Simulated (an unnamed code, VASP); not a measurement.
# One calculation of NiH2O2, two programs

INCAR

```
  ALGO = Normal
  EDIFF = 1E-7
  ENCUT = 520
  GGA = PS
  ISIF = 2
  ISMEAR = -1
  ISPIN = 2
  KPAR = 2
  LASPH = True
  LCHARG = False
  LMAXMIX = 4
  LORBIT = 11
  LREAL = False
  LWAVE = False
  MAGMOM = 1 0 0 0 0
  NBANDS = 24
  NELM = 150
  PREC = Accurate
  SIGMA = 0.05
```

File KPOINTS:

```
k-points
0
Gamma
  10 10 6
```

POSCAR

```
NiH2O2
1.0
    3.1475078883      0.0000000000      0.0000000000
   -1.5737539441      2.7258217899      0.0000000000
    0.0000000000      0.0000000000      4.6365042002
Ni O H
1 2 2
Direct
    0.0000000000      0.0000000000      0.0000000000
    0.6666666667      0.3333333333      0.7847000000
    0.3333333333      0.6666666667      0.2153000000
    0.6666666667      0.3333333333      0.5463000000
    0.3333333333      0.6666666667      0.4537000000
```

Contents of input.yaml:

```yaml
crystal:
  lattice:
    - [3.1475078883, 0.0, 0.0]
    - [-1.5737539441, 2.7258217899, 0.0]
    - [0.0, 0.0, 4.6365042002]
  atoms:
    - { symbol: Ni, position: [0.0, 0.0, 0.0], spin: 1.0 }
    - { symbol: O, position: [0.6666666667, 0.3333333333, 0.7847] }
    - { symbol: O, position: [0.3333333333, 0.6666666667, 0.2153] }
    - { symbol: H, position: [0.6666666667, 0.3333333333, 0.5463] }
    - { symbol: H, position: [0.3333333333, 0.6666666667, 0.4537] }
hamiltonian:
  xc: pbesol
  pseudopotentials: { kind: paw }
magnetization:
  spin_polarized: true
kpoints:
  mp_grid: { grid: [10, 10, 6] }
scf:
  occupations: { method: fermi_dirac, width: 0.05 }
output:
  forces: true
  stress: true
  eigenvalues: true
```

Change from the starting cell: volume scaled by 1.02.

Alike in both runs: task single point; functional PBEsol; k mesh 10 × 10 × 6; occupations fermi-dirac, width 0.05 eV; collinear spin, ferromagnetic start.

|  | VASP | unnamed code |
| --- | --- | --- |
| version | VASP 6.6.1 | unnamed code |
| potentials or method | VASP PAW PBE potentials, release 64 (Ni, O, H) | unnamed-code PAW |
| plane-wave cutoff (eV) | 520 | 420 |
| valence electrons in the cell | 24 | 32 |

VASP gave:

| Item | Value |
| --- | --- |
| gap on the k mesh at the Fermi level (eV) | 0.73 |
| least direct gap on the mesh (eV) | 1.12 |
| pressure (GPa) | -15.2 |
| largest component of the traceless stress (GPa) | 21.25 |
| rms of the force components (eV/Å) | 1.743 |
| net moment per atom (μB) | 0.40 |
| size of the moment on the site where the two differ most (μB) | 0.17 |

Question: What did the unnamed code give for the same quantities?

Answer: gap on the k mesh at the Fermi level (eV): 0.76; least direct gap on the mesh (eV): 1.15; pressure (GPa): -15.3; largest component of the traceless stress (GPa): 21.84; rms of the force components (eV/Å): 1.783; net moment per atom (μB): 0.40; size of the moment on the site where the two differ most (μB): 0.10.

Site moments also hang on the region over which each program counts them. Atom by atom the forces differ by 0.041 eV/Å (rms over components). The two sets of potentials don't hold the same shells in valence.

Caveats: a cell with one magnetic atom can't hold antiferromagnetic order, which such compounds often take; the PAW data sets were made with another functional, which shifts forces and pressure a little (VASP); the pressure holds a Pulay correction of +0.8 GPa for the finite cutoff (unnamed code); the PAW data sets come from PBE, with cores solved anew for the run's functional, which leaves a small shift of forces and pressure (unnamed code); forces of over 1 eV/Å show positions far from the minimum, so gaps and moduli don't describe the material at rest (unnamed code). A k mesh can miss the band edges.

How long it took:

|  | VASP | unnamed code |
| --- | --- | --- |
| wall time | not given | 10 s |
| run on | 2 cores (one MPI rank each) | 1 thread |
| processor | AMD EPYC 9R45 (Zen 5) | Intel Xeon at 2.3 GHz |
| launch command | `mpirun -np 2 vasp_std > vasp.out` | `dft run input.yaml --threads 1 --pin off --max-ram 3584MiB --backend cpu --events-out ev --progress --plain --runs-dir out` |

Each run was timed once on a host shared with other jobs, which can slow it. A run may also have computed things that aren't shown. The unnamed code was a development build. These times show the scale of the cost.
